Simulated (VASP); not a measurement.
# ZrSi (Cmcm) in VASP: single point with PBE

Aim: the single point of ZrSi with PBE.

Program: VASP 6.6.1. These are calculated values, not measurements. Logs are shortened: lines on timing, memory, paths and dates and some standing lists are left out, and cuts for length are marked.

## 1. Starting point

The structure is orthorhombic, space group Cmcm (No. 63). Conventional cell: a = 3.764 Å, b = 9.917 Å, c = 3.748 Å, α = 90.00°, β = 90.00°, γ = 90.00°. Zr (site symmetry m2m) has 7 Si at 2.74 to 2.91 Å as nearest neighbours. Si (site symmetry m2m) has 2 Si at 2.43 Å and 5 Zr at 2.74 to 2.75 Å as nearest neighbours.

## 2. Single point, PBE

File INCAR:

```
PREC = Accurate
ENCUT = 520
EDIFF = 1E-6
ISMEAR = -1
SIGMA = 0.05
LREAL = F
LASPH = T
NELM = 100
ALGO = Fast
ISIF = 2
LWAVE = F
LCHARG = T
GGA = PE
LELF = T
LVHAR = T
NBANDS = 24
```

File KPOINTS:

```
regular mesh
0
Gamma
  9 9 9
```

File POSCAR:

```
ZrSi
1.0
    1.8820000000     -4.9585000000      0.0000000000
    1.8820000000      4.9585000000      0.0000000000
    0.0000000000      0.0000000000      3.7480000000
Zr Si
2 2
Direct
    0.3544000000      0.6456000000      0.7500000000
    0.6456000000      0.3544000000      0.2500000000
    0.0776000000      0.9224000000      0.7500000000
    0.9224000000      0.0776000000      0.2500000000
```

Potentials or basis: VASP PAW PBE potentials, release 64 (Zr_sv, Si).

The run is started by

```
$ cat potpaw_PBE.64/Zr_sv/POTCAR potpaw_PBE.64/Si/POTCAR > POTCAR
$ mpirun -np 1 vasp_std > vasp.out
```

OUTCAR:

```text
PREC = Accurate
   ENCUT = 520
   EDIFF = 1E-6
   ISMEAR = -1
   LREAL = F
   LASPH = T
   NELM = 100
   ISIF = 2
   GGA = PE

 ion  position               nearest neighbor table
   1  0.354  0.646  0.750-   4 2.74   4 2.74   4 2.74   4 2.74   3 2.75   3 2.91   3 2.91   2 3.37
                             2 3.37   2 3.37   2 3.37   2 3.44   2 3.44
   2  0.646  0.354  0.250-   3 2.74   3 2.74   3 2.74   3 2.74   4 2.75   4 2.91   4 2.91   1 3.37
                             1 3.37   1 3.37   1 3.37   1 3.44   1 3.44
   3  0.078  0.922  0.750-   4 2.43   4 2.43   2 2.74   2 2.74   2 2.74   2 2.74   1 2.75   1 2.91
                             1 2.91
   4  0.922  0.078  0.250-   3 2.43   3 2.43   1 2.74   1 2.74   1 2.74   1 2.74   2 2.75   2 2.91
                             2 2.91

  LATTYP: Found a base centered orthorhombic cell.
 ALAT       =     3.7640000000
 B/A-ratio  =     2.6346971307
 C/A-ratio  =     0.9957492030

  Lattice vectors:

 A1 = (   1.8820000000,  -4.9585000000,   0.0000000000)
 A2 = (   1.8820000000,   4.9585000000,   0.0000000000)
 A3 = (   0.0000000000,   0.0000000000,   3.7480000000)

Analysis of symmetry for initial positions (statically):
=====================================================================
 Subroutine PRICEL returns:
 Original cell was already a primitive cell.

 Routine SETGRP: Setting up the symmetry group for a
 base centered orthorhombic supercell.

 Subroutine GETGRP returns: Found  8 space group operations
 (whereof  4 operations were pure point group operations)
 out of a pool of  8 trial point group operations.

The static configuration has the point symmetry C_2h.
 The point group associated with its full space group is D_2h.

Analysis of symmetry for dynamics (positions and initial velocities):
=====================================================================
 Subroutine PRICEL returns:
 Original cell was already a primitive cell.

 Routine SETGRP: Setting up the symmetry group for a
 base centered orthorhombic supercell.

 Subroutine GETGRP returns: Found  8 space group operations
 (whereof  4 operations were pure point group operations)
 out of a pool of  8 trial point group operations.

The dynamic configuration has the point symmetry C_2h.
 The point group associated with its full space group is D_2h.

 Subroutine INISYM returns: Found  8 space group operations
 (whereof  4 operations are pure point group operations),
 and found     1 'primitive' translations

----------------------------------------------------------------------------------------

                                     Primitive cell

  volume of cell :      69.9519

  direct lattice vectors                    reciprocal lattice vectors
     1.882000000 -4.958500000  0.000000000     0.265674814 -0.100836947  0.000000000
     1.882000000  4.958500000  0.000000000     0.265674814  0.100836947  0.000000000
     0.000000000  0.000000000  3.748000000     0.000000000  0.000000000  0.266808965

  length of vectors
     5.303644620  5.303644620  3.748000000     0.284167550  0.284167550  0.266808965

  position of ions in fractional coordinates (direct lattice)
     0.354400000  0.645600000  0.750000000
     0.645600000  0.354400000  0.250000000
     0.077600000  0.922400000  0.750000000
     0.922400000  0.077600000  0.250000000

  ion indices of the primitive-cell ions
   primitive index   ion index
                 1           1
                 2           2
                 3           3
                 4           4

----------------------------------------------------------------------------------------

 KPOINTS: regular mesh

Automatic generation of k-mesh.
 Grid dimensions read from file:
 generate k-points for:    9    9    9

 Generating k-lattice:

  Cartesian coordinates                     Fractional coordinates (reciprocal lattice)
     0.029519424 -0.011204105  0.000000000     0.111111111  0.000000000  0.000000000
     0.029519424  0.011204105  0.000000000     0.000000000  0.111111111  0.000000000
     0.000000000  0.000000000  0.029645441     0.000000000  0.000000000  0.111111111

  Length of vectors
     0.031574172  0.031574172  0.029645441

  Shift w.r.t. Gamma in fractional coordinates (k-lattice)
     0.000000000  0.000000000  0.000000000

 Subroutine IBZKPT returns following result:
 ===========================================

 Found    125 irreducible k-points:

 Following reciprocal coordinates:
            Coordinates               Weight
  0.000000  0.000000  0.000000      1.000000
  0.111111 -0.000000  0.000000      4.000000
  0.222222 -0.000000  0.000000      4.000000
  0.333333  0.000000  0.000000      4.000000
  0.444444 -0.000000  0.000000      4.000000
  0.111111  0.111111  0.000000      2.000000
[... 16 lines left out ...]
 -0.333333  0.333333  0.000000      2.000000
  0.444444  0.444444  0.000000      2.000000
 [... further k-points ...]
   k-points           NKPTS =    125   k-points in BZ     NKDIM =    125   number of bands    NBANDS=     24
   number of dos      NEDOS =    301   number of ions     NIONS =      4
   total plane-waves  NPLWV =  44800
   dimension x,y,z NGX =    40 NGY =   40 NGZ =   28
   dimension x,y,z NGXF=    80 NGYF=   80 NGZF=   56
   ions per type =               2   2
   NGX,Y,Z   is equivalent  to a cutoff of  12.54, 12.54, 12.42 a.u.
   NGXF,Y,Z  is equivalent  to a cutoff of  25.08, 25.08, 24.84 a.u.
 SYSTEM =  unknown system
   PREC   = accura    normal or accurate (medium, high low for compatibility)
   ISTART =      0    job   : 0-new  1-cont  2-samecut
   ICHARG =      2    charge: 1-file 2-atom 10-const
   ISPIN  =      1    spin polarized calculation?
   LNONCOLLINEAR =      F non collinear calculations
   LSORBIT =      F    spin-orbit coupling
   LASPH  =      T    aspherical Exc in radial PAW
   ENCUT  =  520.0 eV  38.22 Ry    6.18 a.u.   9.86  9.86  6.97*2*pi/ulx,y,z
   NELM   =    100;   NELMIN=  2; NELMDL= -5     # of ELM steps
   EDIFF  = 0.1E-05   stopping-criterion for ELM
   LREAL  =      F    real-space projection
   EDIFFG = 0.1E-04   stopping-criterion for IOM
   NSW    =      0    number of steps for IOM
   IBRION =     -1    ionic relax: 0-MD 1-quasi-New 2-CG
   NFREE  =      0    steps in history (QN), initial steepest desc. (CG)
   ISIF   =      2    stress and relaxation
   ISYM   =      2    0-nonsym 1-usesym 2-fastsym
   POTIM  = 0.5000    time-step for ionic-motion
   TEBEG  =    0.0;   TEEND  =   0.0 temperature during run
   PSTRESS=    0.0 pullay stress
   NELECT =      32.0000    total number of electrons
   NUPDOWN=      -1.0000    fix difference up-down
   EMIN   =  10.00;   EMAX   =-10.00  energy-range for DOS
   EFERMI =   0.00;   METHOD = LEGACY
   ISMEAR =    -1;   SIGMA  =   0.05  broadening in eV -4-tet -1-fermi 0-gaus
   EFERMI_NEDOS =   21; number of points for ismear=-14 and -15
   IALGO  =     68    algorithm
   IMIX   =      4    mixing-type and parameters
     AMIX     =   0.40;   BMIX     =  1.00
     AMIX_MAG =   1.60;   BMIX_MAG =  1.00
  volume/ion in A,a.u.               =      17.49       118.01
  Fermi-wavevector in a.u.,A,eV,Ry     =   1.261416  2.383731 21.649185  1.591170
  Thomas-Fermi vector in A             =   2.394876
   LORBIT       =      0    0 simple, 1 ext, 2 COOP (PROOUT), +10 PAW based schemes
   GGA     = PE    functional components
   LHFCALC =     F    Hartree Fock is set to
   AEXX    =    0.0000 exact exchange contribution
   IVDW    =     0    specifies the selected vdW correction
   LEPSILON=     F    determine dielectric tensor
   LRPA    =     F    only Hartree local field effects (RPA)
 non-spin polarized calculation
 RMM-DIIS sequential band-by-band and
  energy-cutoff  :      520.00
  volume of cell :       69.95
 maximum number of plane-waves:      1899
   NGX = 19   NGY = 19   NGZ = 13

 number of electron      32.0000000 magnetization

 Free energy of the ion-electron system (eV)
  ---------------------------------------------------
  ext. energy  EPLUGINS =         0.00000000
  ---------------------------------------------------
  free energy    TOTEN  =       -31.66599300 eV

  energy without entropy =      -31.65732687  energy(sigma->0) =      -31.66165993

 E-fermi :  10.1966     XC(G=0): -11.4318

 val. band max:       10.1887374790   @ k =   0.4444   0.3333   0.4444
 cond. band min:      10.2015915587   @ k =  -0.4444   0.3333   0.1111
 fundamental gap:      0.0128540797
 Fermi energy:        10.1966428265

 k-point     1 :       0.0000    0.0000    0.0000
  band No.  band energies     occupation
      1     -38.5285      2.00000
      2     -38.4541      2.00000
      3     -16.7959      2.00000
      4     -16.6363      2.00000
      5     -16.6179      2.00000
      6     -16.4971      2.00000
[... 16 lines left out ...]
     23      13.7146      0.00000
     24      14.9616      0.00000

 k-point     2 :       0.1111   -0.0000    0.0000
  band No.  band energies     occupation
      1     -38.5256      2.00000
      2     -38.4554      2.00000
      3     -16.7909      2.00000
      4     -16.6401      2.00000
      5     -16.6284      2.00000
      6     -16.5135      2.00000
[... 16 lines left out ...]
     23      14.0017      0.00000
     24      14.9979      0.00000

 k-point     3 :       0.2222   -0.0000    0.0000
  band No.  band energies     occupation
      1     -38.5177      2.00000
      2     -38.4592      2.00000
      3     -16.7842      2.00000
      4     -16.6926      2.00000
      5     -16.6067      2.00000
      6     -16.5453      2.00000
[... 16 lines left out ...]
     23      14.2894      0.00000
     24      15.4143      0.00000
[... 514 lines left out ...]
 k-point    23 :      -0.3333    0.3333    0.0000
  band No.  band energies     occupation
      1     -38.5143      2.00000
      2     -38.4683      2.00000
      3     -16.7035      2.00000
      4     -16.6477      2.00000
      5     -16.5932      2.00000
      6     -16.5021      2.00000
[... 16 lines left out ...]
     23      13.9008      0.00000
     24      14.7221      0.00000

 k-point    24 :       0.4444    0.4444    0.0000
  band No.  band energies     occupation
      1     -38.5046      2.00000
      2     -38.4765      2.00000
      3     -16.7023      2.00000
      4     -16.6064      2.00000
      5     -16.5827      2.00000
      6     -16.5639      2.00000
[... 16 lines left out ...]
     23      14.0093      0.00000
     24      14.5710      0.00000

 [... further k-points ...]

------------------------ aborting loop because EDIFF is reached ----------------------------------------

  FORCE on cell =-STRESS in cart. coord.  units (eV):
  Direction    XX          YY          ZZ          XY          YZ          ZX
  --------------------------------------------------------------------------------------
  -------------------------------------------------------------------------------------
  Total        0.6486050      0.9218272      0.8649459      0.0000000     -0.0000000      0.0000000
  in kB       14.8556392     21.1135162     19.8107079      0.0000000     -0.0000000      0.0000000
  external PRESSURE =      18.5932878 kB  Pullay stress =       0.0000000 kB

 VOLUME and BASIS-vectors are now :
 -----------------------------------------------------------------------------
  energy-cutoff  :      520.00
  volume of cell :       69.95
      direct lattice vectors                 reciprocal lattice vectors
     1.882000000 -4.958500000  0.000000000     0.265674814 -0.100836947  0.000000000
     1.882000000  4.958500000  0.000000000     0.265674814  0.100836947  0.000000000
     0.000000000  0.000000000  3.748000000     0.000000000  0.000000000  0.266808965

 POSITION                                       TOTAL-FORCE (eV/Angst)
 -----------------------------------------------------------------------------------
      1.88200      1.44392      2.81100         0.000000     -0.008671     -0.000000
      1.88200     -1.44392      0.93700         0.000000      0.008671      0.000000
      1.88200      4.18894      2.81100         0.000000     -0.149047     -0.000000
      1.88200     -4.18894      0.93700         0.000000      0.149047     -0.000000
 -----------------------------------------------------------------------------------
    total drift:                               -0.000000     -0.000000      0.000000

  FREE ENERGIE OF THE ION-ELECTRON SYSTEM (eV)
  ---------------------------------------------------
  free  energy   TOTEN  =       -31.6659930024 eV

  energy  without entropy=      -31.6573268653  energy(sigma->0) =      -31.66165993
```

It took 9.8 min on 1 thread of Intel Xeon Platinum 8375C at 2.90GHz (Ice Lake), shared host; peak memory 0.32 GiB.

Results:

| Property | Result |
| --- | --- |
| Free energy | -31.6660 eV |
| Pressure | 1.9 GPa |
| Largest force | 0.149 eV/Å |
| Band gap on the k mesh | none (metal or under the smearing width) |

Forces on the atoms (eV/Å):
```
Zr   0.000 -0.009  0.000
Zr   0.000  0.009  0.000
Si   0.000 -0.149  0.000
Si   0.000  0.149  0.000
```
